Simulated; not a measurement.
Every step of a relaxation of LiPt

DFT, PBE, PAW with the program's default frozen-core files, scalar-relativistic; a Γ-centred 17×17×10 k mesh, Fermi–Dirac smearing of 0.05 eV, no spin polarisation. The run relaxes cell and atoms at a target pressure of 0 GPa.

Command: `dft run input.yaml --threads 1 --pin off --max-ram 2048MiB --backend cpu --events-out ev --progress --plain --runs-dir out` It took 54 s on 1 thread of Arm Neoverse N1, on a shared host, peak memory 0.38 GiB.

PAW: frozen-core files, cutoff 420 eV; forces are relaxed below 0.005 eV/Å.

Each step lists its free energy a cell above the last geometry, the pressure, the cell vectors (Å), and Cartesian positions (Å) with forces (eV/Å).

The first step:

```
step 1  dF = 7.73 meV  P = 3.43 GPa
  cell 2.7280 0.0000 0.0000  -1.3640 2.3625 0.0000  0.0000 0.0000 4.2260
  Li 0.0000 0.0000 2.1130   0.0000 0.0000 0.0000
  Pt 1.3640 0.7875 0.0000   0.0000 0.0000 0.0000
```

Spin–orbit coupling is left out, which matters for the heavy atoms.

Problem. Where does the relaxation end, and by which steps?

Solution. After 4 geometries, with conventional a, b, c = 2.756, 2.756, 4.243 Å, at 13.952 Å³/atom (+2.45 % against the start) in space group P-6m2, with a shortest distance of 2.652 Å. The further steps:
```
step 2  dF = 6.00 meV  P = -2.47 GPa
  cell 2.7827 0.0000 0.0000  -1.3913 2.4099 0.0000  0.0000 0.0000 4.2389
  Li 0.0000 0.0000 2.1195   0.0000 0.0000 0.0000
  Pt 1.3913 0.8033 0.0000   0.0000 0.0000 0.0000
step 3  dF = 0.05 meV  P = -0.15 GPa
  cell 2.7580 0.0000 0.0000  -1.3790 2.3885 0.0000  0.0000 0.0000 4.2399
  Li 0.0000 0.0000 2.1199   0.0000 0.0000 0.0000
  Pt 1.3790 0.7962 0.0000   0.0000 0.0000 0.0000
step 4  dF = 0.00 meV  P = 0.03 GPa
  cell 2.7557 0.0000 0.0000  -1.3778 2.3865 0.0000  0.0000 0.0000 4.2431
  Li 0.0000 0.0000 2.1216   0.0000 0.0000 0.0000
  Pt 1.3778 0.7955 0.0000   0.0000 0.0000 0.0000
step 5  dF = -0.18 meV  P = 0.02 GPa  (same geometry on a basis chosen anew; earlier energies don't compare to the last digit)
  cell 2.7557 0.0000 0.0000  -1.3778 2.3865 0.0000  0.0000 0.0000 4.2431
  Li 0.0000 0.0000 2.1216   0.0000 0.0000 0.0000
  Pt 1.3778 0.7955 0.0000   0.0000 0.0000 0.0000
```
